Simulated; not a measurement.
# NaTiO2 (R-3m): relaxation of cell and atoms with PBEsol

Aim: the relaxation of cell and atoms of NaTiO2 with PBEsol.

Program: an electronic-structure code. These are calculated values, not measurements. Logs are shortened: lines on timing, memory, paths and dates and some standing lists are left out, and cuts for length are marked.

## Step 1: The crystal as given

The structure is trigonal, space group R-3m (No. 166). The conventional cell has a = 3.013 Å, b = 3.013 Å, c = 16.197 Å, α = 90.00°, β = 90.00°, γ = 120.00°. Ti (site symmetry -3m) has 6 O at 2.07 Å as nearest neighbours. Na (site symmetry -3m) has 6 O at 2.35 Å as nearest neighbours. Around O (site symmetry 3m) lie 3 Ti at 2.07 Å and 3 Na at 2.35 Å.

The cell comes from a database or a generator and needn't be the stable form of this composition.

## Step 2: Relaxation of cell and atoms, PBEsol, target pressure 30 GPa, at which the enthalpy is minimised

input.yaml

```yaml
crystal:
  lattice:
    - [1.50659145, 0.8698309792, 5.3990454898]
    - [-1.50659145, 0.8698309792, 5.3990454898]
    - [0.0, -1.7396619584, 5.3990454898]
  atoms:
    - { symbol: Ti, position: [0.5, 0.5, 0.5] }
    - { symbol: Na, position: [0.0, 0.0, 0.0] }
    - { symbol: O, position: [0.23619639, 0.23619639, 0.23619639] }
    - { symbol: O, position: [0.76380361, 0.76380361, 0.76380361] }
hamiltonian:
  xc: pbesol
  pseudopotentials: { kind: paw }
kpoints:
  mp_grid: { grid: [7, 7, 7] }
scf:
  occupations: { method: fermi_dirac, width: 0.05 }
output:
  forces: true
  stress: true
  eigenvalues: true
relax:
  f_tol: 0.01
  max_steps: 40
  cell: { stress_tol: 0.05, p_target: 30.0 }
```

Potentials or basis: built-in PAW.

Started as:

```sh
$ dft run input.yaml --threads 2 --pin off --max-ram 5632MiB --backend cpu --events-out ev --progress --plain --runs-dir out
```

Log:

```text
Warning: RAYON_NUM_THREADS=2 ignored (pool sized by the plan → 2); use --threads N
basis.fft_grid_basis auto: the FFT boxes are laid along the combinations [[1, 0, -1], [0, 1, -1], [0, 0, 1]] of the cell's own vectors, 3.013, 3.013 and 5.672 Å long. The dense box has 24×24×40 points. Along the cell's own vectors, as sized, it would have 40×40×40, 2.78 times as many. Of the 12 symmetry operations that the crystal satisfies within crystal.symmetry.tolerance (time reversal apart; of a slab, those that keep its plane) the dense box along the cell's own vectors carries 12, and the one as laid loses 8 of those. basis.fft_grid_basis: typed keeps the cell's own vectors: state it where this run's energies or levels are differenced outside the engine with another run's, or held beside a run that keeps those vectors.
Engine: dft, aarch64-unknown-linux-gnu
Pseudopotentials: kind: paw
Pseudopotential: Ti, paw, valence charge 12, recommended cutoff 420 eV (normal), Ti.paw
Pseudopotential: Na, paw, valence charge 9, recommended cutoff 420 eV (normal), Na.paw
Pseudopotential: O, paw, valence charge 6, recommended cutoff 420 eV (normal), O.paw
Functional definition: PBEsol
  exchange = pbesol_x
  correlation = pbesol_c
Crystal: 4 atoms, lattice volume = 42.452 Å³
Basis set: ecut = 420 eV, 799 PW (Γ), FFT grids on a1−a3, a2−a3, a3, exchange–correlation on 48×48×80 points (8 copies of the dense FFT grid, shifted against one another)
Bands: 21, of which v1, the nominal top of the filled ones, is band 17 counted from 1 (16 counted from 0)
Symmetry: 12 space group operations
Space group: R-3m (ITA 166), of the structure as read, at distance tolerance 3.5e-5 Å
k-points: 44 of 343
Non-local potential: Ti, projectors of the file, l = 0: 3, l = 1: 2, l = 2: 3, l = 3: 1
Non-local potential: Na, projectors of the file, l = 0: 3, l = 1: 2, l = 2: 1
Non-local potential: O, projectors of the file, l = 0: 2, l = 1: 2, l = 2: 1
PAW form: soft (Blöchl's): semilocal exchange-correlation on the pseudo side does not see the compensation charge
PAW frozen core: Ti, regenerated for the run's functional, and the local potential with it (the file was generated under x = pbe(κ = 0.804, μ = 0.2195149727645171), c = pbe(β = 0.06672455060314922))
PAW frozen core: Na, regenerated for the run's functional, and the local potential with it (the file was generated under x = pbe(κ = 0.804, μ = 0.2195149727645171), c = pbe(β = 0.06672455060314922))
PAW frozen core: O, regenerated for the run's functional, and the local potential with it (the file was generated under x = pbe(κ = 0.804, μ = 0.2195149727645171), c = pbe(β = 0.06672455060314922))
PAW one-centre angular grid: Ti, 590 points (default); XC on 64 Gauss nodes
PAW one-centre angular grid: Na, 110 points (default); XC on 64 Gauss nodes
PAW one-centre angular grid: O, 110 points (default); XC on 64 Gauss nodes
Initial density: superposition of atomic densities (neutral atoms: chi_scale 0, normalization atom), corrected by the library's trained network
Initial wavefunctions: pseudopotential atomic-orbital guess
Functional: x = pbesol(κ = 0.804, μ = 0.12345679012345678), c = pbesol(β = 0.046)
SCF iter   1: F=—  HF=-5076.451641 eV  |F-HF|=—  |Δ(HF+E_count)|=         —  Δρ=1.66e-2  dr2=9.56e-2  ethr=1.77e-3  ⟨swp⟩=5.4  Hψ=3697  notcnv=0
preconditioner: auto → LDOS  [metal: Δε(μ)=0.073 eV  Ē_g=14.501 eV  σ=0.050 eV  W_gap=0.34  n_scr=16 (ndim 8)  ℏωp=27.3 eV  f_vac=0.034  D(μ)=2.63/eV (n_scr^D=28)  β→1.0]
SCF iter   2: F=—  HF=-5076.435903 eV  |F-HF|=—  |Δ(HF+E_count)|=   1.57e-2  Δρ=1.14e-2  dr2=3.16e-2  ethr=2.90e-4  ⟨swp⟩=2.0  Hψ=1848  notcnv=0
SCF iter   3: F=—  HF=-5076.426503 eV  |F-HF|=—  |Δ(HF+E_count)|=   9.40e-3  Δρ=1.01e-3  dr2=4.43e-4  ethr=9.56e-5  ⟨swp⟩=2.0  Hψ=1496  notcnv=0
SCF iter   4: F=—  HF=-5076.426455 eV  |F-HF|=—  |Δ(HF+E_count)|=   4.83e-5  Δρ=1.78e-4  dr2=1.16e-5  ethr=1.34e-6  ⟨swp⟩=2.0  Hψ=1222  notcnv=0
SCF iter   5: F=—  HF=-5076.426447 eV  |F-HF|=—  |Δ(HF+E_count)|=   8.03e-6  Δρ=4.60e-5  dr2=9.70e-7  ethr=3.51e-8  ⟨swp⟩=2.0  Hψ=1229  notcnv=0
SCF iter   6: F=-5076.426446 eV  HF=-5076.426447 eV  |F-HF|=5.11e-8  |Δ(HF+E_count)|=   8.12e-8  Δρ=1.28e-5  dr2=8.14e-8  ethr=3.03e-10  ⟨swp⟩=5.0  Hψ=3685  notcnv=0
SCF 1 converged in 6 iterations: F = -5076.426446 eV  dr2 = 8.14e-8
relax step   1: F+E_penalty+E_count = -5076.42644648 eV  Δ(F+E_penalty+E_count) = +0.000e0 eV  max|allowed force component| = 4.286e-2 eV/Å  Δτ_max = 0.0000 Å  P = -3.878 GPa  Ω = 42.452 Å³  (6 SCF iters, dr2 threshold 1.00e-7 eV, accepted)
Crystal: 4 atoms, lattice volume = 37.444 Å³
Basis set: ecut = 420 eV, 737 PW (Γ), FFT grids on a1−a3, a2−a3, a3, exchange–correlation on 48×48×80 points (8 copies of the dense FFT grid, shifted against one another)
Initial density: handed on by an earlier stage of this run
Initial wavefunctions: those handed on with the density
iter 1 solved again at ethr=8.98e-5 eV; its pass at ethr=3.10e-3 eV (dr2=2.96e-2 eV) is discarded
SCF iter   1: F=—  HF=-5076.290155 eV  |F-HF|=—  |Δ(HF+E_count)|=         —  Δρ=1.01e-2  dr2=3.02e-2  ethr=8.98e-5  ⟨swp⟩=1.0  Hψ=4893  notcnv=0
[... 79 lines left out ...]
SCF iter   1: F=—  HF=-5075.975173 eV  |F-HF|=—  |Δ(HF+E_count)|=         —  Δρ=1.99e-5  dr2=2.34e-8  ethr=1.03e-8  ⟨swp⟩=3.7  Hψ=6637  notcnv=0
preconditioner: auto → Kerker (q_TF=auto, 2.697 Å⁻¹)  [metal: Δε(μ)=0.061 eV  Ē_g=15.333 eV  σ=0.050 eV  W_gap=0.29  n_scr=10 (ndim 8)  ℏωp=29.9 eV  f_vac=0.004  D(μ)=1.49/eV (n_scr^D=16)]
SCF iter   2: F=—  HF=-5075.975195 eV  |F-HF|=—  |Δ(HF+E_count)|=   2.20e-5  Δρ=9.67e-6  dr2=4.58e-9  ethr=7.09e-11  ⟨swp⟩=2.0  Hψ=1608  notcnv=0
SCF iter   3: F=—  HF=-5075.975195 eV  |F-HF|=—  |Δ(HF+E_count)|=   6.10e-9  Δρ=2.25e-6  dr2=4.96e-10  ethr=1.39e-11  ⟨swp⟩=2.4  Hψ=1227  notcnv=0
SCF iter   4: F=—  HF=-5075.975195 eV  |F-HF|=—  |Δ(HF+E_count)|=  2.86e-10  Δρ=2.91e-7  dr2=9.18e-11  ethr=1.50e-12  ⟨swp⟩=2.2  Hψ=1181  notcnv=0
iter 5 did not close the SCF: its close was put off for the readings that it lacked (scf_convergence_deferred on its scf_iter line)
SCF iter   5: F=-5075.975195 eV  HF=-5075.975195 eV  |F-HF|=1.82e-11  |Δ(HF+E_count)|=  2.18e-11  Δρ=1.76e-7  dr2=2.47e-11  ethr=1.00e-12  ⟨swp⟩=1.0  Hψ=924  notcnv=0
iter 6 did not close the SCF: its close was put off for the readings that it lacked (scf_convergence_deferred on its scf_iter line)
SCF iter   6: F=-5075.975195 eV  HF=-5075.975195 eV  |F-HF|=2.73e-12  |Δ(HF+E_count)|=  7.28e-12  Δρ=5.83e-8  dr2=2.06e-12  ethr=1.00e-12  ⟨swp⟩=1.0  Hψ=924  notcnv=0
iter 7 did not close the SCF: its close was put off for the readings that it lacked (scf_convergence_deferred on its scf_iter line)
SCF iter   7: F=-5075.975195 eV  HF=-5075.975195 eV  |F-HF|=9.09e-13  |Δ(HF+E_count)|=  9.09e-13  Δρ=1.95e-8  dr2=2.78e-13  ethr=1.00e-12  ⟨swp⟩=1.0  Hψ=924  notcnv=0
iter 8 did not close the SCF: its close was put off for the readings that it lacked (scf_convergence_deferred on its scf_iter line)
SCF iter   8: F=-5075.975195 eV  HF=-5075.975195 eV  |F-HF|=1.82e-12  |Δ(HF+E_count)|=  9.09e-13  Δρ=6.16e-9  dr2=6.50e-15  ethr=1.00e-12  ⟨swp⟩=1.0  Hψ=924  notcnv=0
SCF iter   9: F=-5075.975195 eV  HF=-5075.975195 eV  |F-HF|=9.09e-13  |Δ(HF+E_count)|=    0.00e0  Δρ=9.17e-10  dr2=1.71e-16  ethr=1.00e-12  ⟨swp⟩=1.2  Hψ=2037  notcnv=0
SCF 8 converged in 9 iterations: F = -5075.975195 eV  dr2 = 1.71e-16
relax step   8: F+E_penalty+E_count = -5075.97519531 eV  Δ(F+E_penalty+E_count) = +3.357e-4 eV  max|allowed force component| = 9.254e-4 eV/Å  Δτ_max = 0.0000 Å  P = +29.984 GPa  Ω = 35.363 Å³  stress off target by 2.76e-2 GPa  SCF on the basis re-selected at this cell (its energy is not comparable with the rows above)  (9 SCF iters)
basis re-selected at this cell: Δ(F+E_penalty+E_count) = +3.357e-4 eV, ΔP = -0.013 GPa vs the last step (what re-selecting the basis moved, of the pressure what is left beyond the Pulay correction that the steps carried, after the strain that the cell walked since its last selection, with what the two solves' SCF thresholds leave and, on support functions, any second-order correction that the steps lacked; it is no measure of the basis error at this ecutwfc). This SCF's stress stands 2.76e-2 GPa from its target on what of the cell is left free (relax.cell.stress_tol is 5.00e-2 GPa) and its largest allowed force component is 9.25e-4 eV/Å (relax.f_tol is 1.00e-2 eV/Å): within both
SCF converged after 9 iterations
Free energy (F): -5075.975195 eV
Harris-Foulkes:  -5075.975195 eV  (|F-HF|=9.09e-13)
Internal energy: -5075.962647 eV  (E = F + TS)
E sigma→0 (E₀):  -5075.968921 eV
Entropy (-TS):   -0.012548 eV (-3.137 meV/atom)
Fermi energy:    14.206399 eV
--- Per-component energies (eV) ---
  E_band       = -249.267148
  E_kinetic    = 757.632251
  E_local      = -2221.005042  (includes V_loc(G=0)·N_el)
  E_nonlocal   = 221.450962
  E_hartree    = 819.544557
  E_xc         = -286.651140
  E_vxc        = -366.093041  (∫ρ·V_xc dr)
  E_paw        = -1580.922660  (= ΣΔE_a)
  E_vpaw       = -280.346385  (= ΣTr[D̂ρ^β])
  E_aug_tail   = 0.004992  (compensation charges beyond the density's cutoff)
  E_ewald      = -2786.281221
  E_core_change = 0.264654  (= ΣΔE_core)
  E_smearing   = -0.012548  (= −TS)
  E_closure    = 0.000000  (closes the sum)
  Σ components = -5075.975195   (vs F -5075.975195, Δ=0.00e0)
--- Forces (eV/Å), atoms counted from 1 ---
  atom   1  Ti     0.00000000     0.00000000     0.00000000
  atom   2  Na    -0.00000000     0.00000000    -0.00000000
  atom   3  O      0.00000000    -0.00000000    -0.00092536
  atom   4  O     -0.00000000     0.00000000     0.00092536
  max |Σ_I F_I| component: 4.63e-18 eV/Å
--- Stress (GPa, compression-positive) ---
       29.972354       0.000000      -0.000000
        0.000000      29.972354      -0.000000
       -0.000000      -0.000000      30.006483
  P = ⅓ Tr σ = 29.9837 GPa (299.837 kbar)
--- Band table (eV; the first three rows and the last of 44) ---
  k-point 0: bands = ["-43.5303", "-37.4869", "-20.0568", "-19.5857", "-19.5857", "-9.8767", "-9.4202", "-9.4202", "-6.8362", "-4.9810", "5.7784", "8.1843", "8.1843", "9.8818", "10.5488", "10.5488", "14.6926", "14.6926", "14.9640", "17.8024", "17.8024"]
  k-point 1: bands = ["-43.5030", "-37.4765", "-20.0058", "-19.7771", "-19.6220", "-9.8323", "-9.5486", "-9.4384", "-6.4915", "-5.1109", "6.1961", "7.7342", "8.2956", "9.4421", "10.0458", "10.2129", "14.4888", "15.1013", "15.2160", "17.5455", "17.8806"]
  k-point 2: bands = ["-43.4411", "-37.4529", "-20.1914", "-19.8843", "-19.7027", "-9.8143", "-9.7061", "-9.4790", "-5.8445", "-5.2996", "6.8028", "7.5690", "7.6389", "8.3926", "9.6641", "9.7845", "13.9569", "15.8496", "15.9389", "17.6800", "18.1251"]
  k-point 43: bands = ["-43.5029", "-37.4767", "-20.0027", "-19.7774", "-19.6220", "-9.9079", "-9.5385", "-9.4384", "-6.0369", "-5.5348", "7.0120", "7.2545", "8.3486", "9.4005", "9.4438", "10.1261", "14.4356", "15.1056", "15.4232", "17.3230", "17.9424"]
--- Relaxed structure (6 steps of the walk, 6 accepted, 2 SCFs on fresh bases) ---
  F+E_penalty+E_count = -5075.97519531 eV   max|allowed force component| = 9.254e-4 eV/Å   (the final SCF, on the basis selected at the relaxed cell)
  cell:  # Å, volume = 35.3633 Å³
    - [1.4082368474596103, 0.8130459229635558, 5.14766521834567]
    - [-1.4082368474596103, 0.8130459229635558, 5.14766521834567]
    - [8.503086244204892e-33, -1.6260918459271116, 5.14766521834567]
  atoms:
    - { symbol: Ti, position: [0.5, 0.5, 0.5] }
    - { symbol: Na, position: [5.689720824132713e-20, 5.689720824133317e-20, 5.689720824132878e-20] }
    - { symbol: O, position: [0.2410274949236294, 0.2410274949236294, 0.2410274949236294] }
    - { symbol: O, position: [0.7589725050763706, 0.7589725050763706, 0.7589725050763706] }
```

Wall time 9 s (2 threads of Arm Neoverse V2, shared host); peak memory 0.36 GiB.

Results:

| Item | Value |
| --- | --- |
| Free energy | -5075.9752 eV |
| Relaxed volume | 8.84 Å³/atom |
| Relaxed cell | a = 5.398 Å, b = 5.398 Å, c = 5.398 Å, α = 30.24°, β = 30.24°, γ = 30.24° |
| Space group after relaxing (to 0.05 Å) | R-3m (No. 166) |
| Energy change on relaxing (the enthalpy is what falls) | +112.8 meV/atom |
| Ionic steps | 8 |
| Pressure after relaxing | 30.0 GPa |
| Band gap on the k mesh | none (metal or under the smearing width) |

Step by step:
| step | energy change (eV) | largest force (eV/Å) | volume (Å³) |
| --- | --- | --- | --- |
| 1 | 0.0000 | 0.0429 | 42.45 |
| 2 | 0.1438 | 0.1997 | 37.44 |
| 3 | 0.5290 | 0.0558 | 34.91 |
| 4 | 0.4156 | 0.0112 | 35.50 |
| 5 | 0.4239 | 0.0005 | 35.45 |
| 6 | 0.4353 | 0.0014 | 35.45 |
| 7 | 0.4509 | 0.0009 | 35.36 |
| 8 | 0.4513 | 0.0009 | 35.36 |

Final structure:
```xyz
4
Lattice="1.4082 0.8130 5.1477 -1.4082 0.8130 5.1477 0.0000 -1.6261 5.1477" Properties=species:S:1:pos:R:3 pbc="T T T"
Ti    0.0000    0.0000    7.7215
Na    0.0000    0.0000    0.0000
O     0.0000    0.0000    3.7222
O     0.0000    0.0000   11.7208
```

Caveat: the volume moved by over 15 %; the plane-wave basis is chosen anew once the cell has moved, so the energies of steps on either side of that aren't comparable; the pressure holds a Pulay correction of +0.7 GPa for the finite cutoff; an odd number of electrons without spin polarisation forces a metal; a magnetic or distorted state may lie lower; semilocal functionals often make such compounds metallic where correlation or magnetic order opens a gap, which also shifts bond lengths; the PAW data sets come from PBE, with cores solved anew for the run's functional, which leaves a small shift of forces and pressure.
